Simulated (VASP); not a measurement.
The system is ZrSnTe.

```
Te Sn Zr
1.0
     4.09708    0.00000    0.00000
     0.00000    4.09708    0.00000
     0.00000    0.00000    8.78584
Te Sn Zr
2 2 2
Direct
  0.00000 0.50000 0.38059
  0.50000 0.00000 0.61941
  0.50000 0.50000 0.00000
  0.00000 0.00000 0.00000
  0.00000 0.50000 0.73643
  0.50000 0.00000 0.26357
```

The cell comes from a database or a generator and needn't be the stable form of this composition.

```yaml
Program: VASP 6.6.1
Task: relaxation of cell and atoms
Functional: LDA
Potentials_or_basis: VASP PAW LDA potentials, release 64 (Te, Sn_d, Zr_sv)
Cutoff: 600 eV
k_mesh: 5 × 5 × 3
Occupations: fermi-dirac, width 0.05 eV
Spin: no spin polarisation
Hubbard_terms: Zr d U = 2 eV
```

At the start: pressure -3.6 GPa; volume 24.58 Å³/atom.

Question: How do energy, volume and symmetry change on relaxing?

Answer: Over 7 steps the energy falls by 12.5 meV/atom and the volume is 23.58 Å³/atom (-4.0 %); space group P4/nmm (No. 129, to 0.05 Å).

The path:
```tsv
step	energy change (eV)	largest force (eV/Å)	pressure (GPa)	volume (Å³)
1	0.0000	0.1089	-3.64	147.48
2	-0.0019	0.1582	4.23	135.88
3	-0.0719	0.1365	0.00	141.47
4	-0.0719	0.1370	0.08	141.35
5	-0.0739	0.0882	0.07	141.32
6	-0.0748	0.0260	0.07	141.28
7	-0.0750	0.0075	-0.09	141.51
```

Final structure:
```
Te Sn Zr
1.0
     4.03772    0.00000    0.00000
     0.00000    4.03772    0.00000
     0.00000    0.00000    8.67979
Te Sn Zr
2 2 2
Direct
  0.00000 0.50000 0.38272
  0.50000 0.00000 0.61728
  0.50000 0.50000 0.00000
  0.00000 0.00000 0.00000
  0.00000 0.50000 0.73521
  0.50000 0.00000 0.26479
```

Caveat: U without spin polarisation on a metal has little footing; the U is typed as a test and isn't derived for this compound.

The LDA+U cell relaxation behind this (6 atoms in its input) needed 6.1 min of wall time on one MPI rank of Intel Xeon Platinum 8488C (Sapphire Rapids). Command: `mpirun -np 1 vasp_std > vasp.out`. The host was shared, so the time is rough.
